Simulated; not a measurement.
The system is CuO (Tenorite).

```xyz
4
Lattice="2.3418 -1.7113 0.0000 2.3418 1.7113 0.0000 -0.8500 0.0000 5.0579" Properties=species:S:1:pos:R:3 pbc="T T T"
Cu    0.7459   -0.8557    2.5289
Cu    1.1709    0.8557    0.0000
O     1.7043    0.2793    3.7934
O     2.1293   -0.2793    1.2645
```

* Program: an electronic-structure code
* Task: relaxation of cell and atoms
* Functional: PBE
* Dispersion: D4
* Potentials or basis: built-in PAW
* Cutoff: 420 eV (not typed: the program's choice for these potentials)
* k mesh: 10 × 10 × 5
* Occupations: fermi-dirac, width 0.05 eV
* Spin: no spin polarisation

At the start: volume 10.13 Å³/atom.

Question: Where does the relaxation end?

Answer: It ends after 22 steps and the volume is 10.90 Å³/atom (+7.5 %); space group P4_2/mmc (No. 131, to 0.05 Å).

The path:
```
step  energy change (eV)  largest force (eV/Å)  volume (Å³)
   1              0.0000                0.2607        40.54
   2             -0.0160                0.2314        41.11
   3             -0.0441                0.0378        41.93
   4             -0.0487                0.0104        42.65
   5             -0.0561                0.0001        42.47
   6             -0.0559                0.0005        42.53
   7             -0.0849                0.0011        42.53
   8             -0.0966                0.0123        42.96
   9             -0.0984                0.0394        43.50
  10             -0.1001                0.0014        43.33
  11             -0.1000                0.0003        43.35
  12             -0.1114                0.0019        43.35
  13             -0.1147                0.0018        43.50
  14             -0.1149                0.0001        43.55
  15             -0.1150                0.0005        43.55
  16             -0.1149                0.0000        43.55
  17             -0.1175                0.0005        43.55
  18             -0.1180                0.0002        43.59
  19             -0.1180                0.0000        43.59
  20             -0.1185                0.0002        43.59
  21             -0.1186                0.0005        43.60
  22             -0.1187                0.0005        43.60
```

Final structure:
```yaml
crystal:
  lattice:
    - [2.06020, -2.05302, 0.16073]
    - [2.06020, 2.05302, 0.16073]
    - [-0.40066, 0.00000, 5.12278]
  atoms:
    - { symbol: Cu, position: [0.50000, 0.00000, 0.50000] }
    - { symbol: Cu, position: [0.00000, 0.50000, 0.00000] }
    - { symbol: O, position: [0.49997, 0.50003, 0.75000] }
    - { symbol: O, position: [0.50003, 0.49997, 0.25000] }
```

Caveat: the plane-wave basis is chosen anew once the cell has moved, so the energies of steps on either side of that aren't comparable; the pressure holds a Pulay correction of +0.7 GPa for the finite cutoff; the run has no spin polarisation.

Time and hardware: the PBE+D4 cell relaxation behind this (4 atoms in its input) took 3.2 min of wall time on 2 threads of Intel Xeon at 2.5 GHz (Skylake/Cascade Lake), with a peak memory of 0.47 GiB. Launch command: `dft run input.yaml --threads 2 --pin off --max-ram 5632MiB --backend cpu --events-out ev --progress --plain --runs-dir out`. The host was shared with other jobs. The program was a development build.
